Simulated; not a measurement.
## Two states of MnGeO$_{3}$

```
CELL_PARAMETERS angstrom
2.51754 1.45350 4.79397
-2.51754 1.45350 4.79397
0.00000 -2.90700 4.79397
ATOMIC_POSITIONS crystal
Mn 0.36388 0.36388 0.36388
Mn 0.63612 0.63612 0.63612
Ge 0.15687 0.15687 0.15687
Ge 0.84313 0.84313 0.84313
O 0.55990 0.95820 0.20400
O 0.20400 0.55990 0.95820
O 0.95820 0.20400 0.55990
O 0.44010 0.04180 0.79600
O 0.79600 0.44010 0.04180
O 0.04180 0.79600 0.44010
```

The numbers come from plane-wave PAW DFT: r2SCAN, 500 eV, 4×4×4 Γ-centred k points, fermi-dirac occupations (width 0.1 eV). Nothing was relaxed.

State A: Mn1 down, Mn2 up (collinear spin). State B: Mn1 up, Mn2 up (collinear spin).

Compare the two self-consistent states.

State A is lower by 11.3 meV an atom at zero smearing.

```json
{"state": "A", "free energy (meV/atom)": "0.0", "largest moment in a small sphere (μB)": "4.13", "net moment (μB/cell)": "0.00", "gap on mesh (eV)": "2.07", "pressure (GPa)": "-2.0", "largest force (eV/Å)": "0.18"}
{"state": "B", "free energy (meV/atom)": "11.3", "largest moment in a small sphere (μB)": "4.15", "net moment (μB/cell)": "10.00", "gap on mesh (eV)": "1.61", "pressure (GPa)": "-1.3", "largest force (eV/Å)": "0.16"}
```

Origin: a database entry at a rescaled volume.

Timing: of two timed runs behind this (inputs of 10 atoms), the shorter needed 57 s of wall time and the longer 2.5 min, on 2 threads of Arm Neoverse V2. Launch command: `dft run input.yaml --threads 2 --pin off --max-ram 5120MiB --backend cpu --events-out ev --progress --plain --runs-dir out`. The hosts were shared, and the program was a development build.
